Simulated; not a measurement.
Y: the effect of target pressure

Y:

```xyz
4
Lattice="3.6425 0.0000 0.0000 -1.8213 3.1545 0.0000 0.0000 0.0000 11.8441" Properties=species:S:1:pos:R:3 pbc="T T T"
Y     1.8213    1.0515    8.8831
Y     0.0000    0.0000    5.9221
Y     0.0000    2.1030    2.9610
Y     0.0000    0.0000    0.0000
```

Alike in all runs:

```yaml
Program: an electronic-structure code
Task: relaxation of cell and atoms
Functional: PBE
Potentials_or_basis: built-in PAW
Cutoff: "420 eV (not typed: the program's choice for these potentials)"
k_mesh: 8 × 8 × 3
Occupations: fermi-dirac, width 0.05 eV
Spin: no spin polarisation
```

Each run relaxes the cell or the atoms first.

```tsv
target pressure	relaxed volume (Å³/atom)
0 GPa	32.45
2 GPa	?
5 GPa	29.16
10 GPa	26.89
20 GPa	23.77
30 GPa	21.60
```

Problem. What does the run with target pressure 2 GPa give?

Solution. Relaxed volume 31.00 Å³/atom.

Worked out: In Murnaghan's law V^(-B') rises as a straight line in P. The other rows fit best with B' = 2.6, V0 = 32.41 Å³/atom and B0 = 42 GPa, which gives 30.98 Å³/atom at 2 GPa, against the run's 31.00.

Caveats: the plane-wave basis is chosen anew once the cell has moved, so the energies of steps on either side of that aren't comparable; the volume moved by over 15 % (some runs).

Time and hardware: 6 timed runs behind this (PBE cell relaxation; inputs of 4 atoms) took 5.4 to 11 s of wall time each (median 9.1 s), on 2 threads of Arm Neoverse V2. Launch command: `dft run input.yaml --threads 2 --pin off --max-ram 5632MiB --backend cpu --events-out ev --progress --plain --runs-dir out`. The hosts were shared, so the times are rough. The program was a development build.
